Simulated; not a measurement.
# SbO2, a database entry at a rescaled volume

```xyz
12
Lattice="0.0000 4.8658 0.0000 6.0667 -2.4329 0.0000 1.3621 0.0000 -5.2441" Properties=species:S:1:pos:R:3 pbc="T T T"
Sb    3.0333    1.2164    0.0000
Sb    3.7144   -1.2164   -2.6220
Sb    1.0215    1.3941   -3.9331
Sb    0.3405    3.4717   -1.3110
O     2.7578    0.2511   -1.7048
O     3.9898    2.6840   -0.9172
O     4.6709    2.1818   -3.5392
O     3.4389   -0.2511   -4.3269
O     1.1973    2.0105   -0.1904
O     5.5504   -0.4224   -2.4317
O     6.2315    0.4224   -5.0537
O     1.8783    2.8553   -2.8124
```

Single point with PBE, no spin polarisation. Cutoff 420 eV, PAW datasets, 5×5×5 Γ-centred k mesh, fermi-dirac filling (width 0.1 eV).

(1) Give the Bader charges.

(2) Where is the largest force?

(3) What do density and ELF say about some of the short contacts?

(4) Metal or insulator? Give the gap.

(5) What is the character of the valence top and the conduction bottom?

(6) Is the cell too large or too small?

(7) Is it stable against the elements?

Origin: a database entry at a rescaled volume. Caveats: no spin-orbit coupling, which can shift this gap by tenths of an eV.

Results:

(1) Bader charges in e: Sb +1.96 to +2.98, O -1.24. In the mean Sb gives up most and O takes most.

(2) The largest is on Sb3 (and as large on other atoms): 0.58 eV/Å, components (0.00, -0.58, 0.00). It makes 136° with the line to a nearest neighbour, O11 at 2.03 Å, pointing away from it.

(3) Sb–O at 1.98 Å: least valence density 0.82 e/Å³ and ELF 0.32 there. Both are smooth PAW fields, read partly inside the augmentation spheres.

(4) The gap is 2.43 eV, indirect (the least direct gap found is 2.63 eV).

(5) Within 0.7 eV of the edges, the states project mainly on O p (73 %) and Sb s (16 %) below the gap and on O p (33 %), Sb s (32 %) and Sb p (19 %) above it.

(6) The pressure is 6.2 GPa (compression positive), so with the atoms held at these fractions the cell would first expand.

(7) -1.30 eV an atom against the elements' usual phases (free molecules for gases, crystals otherwise, with no correction for O₂ or N₂), so it is bound against them; other compounds may still compete. Relaxing would lower it.

Run time: a run of the calculation behind this (12 atoms in its input) needed 70 s of wall time on one thread of AMD EPYC 9R45 (Zen 5), with a peak memory of 0.73 GiB. The command was `dft run input.yaml --threads 1 --pin off --max-ram 2560MiB --backend cpu --events-out ev --progress --plain --runs-dir out`. The host was shared with other jobs. The program was a development build.
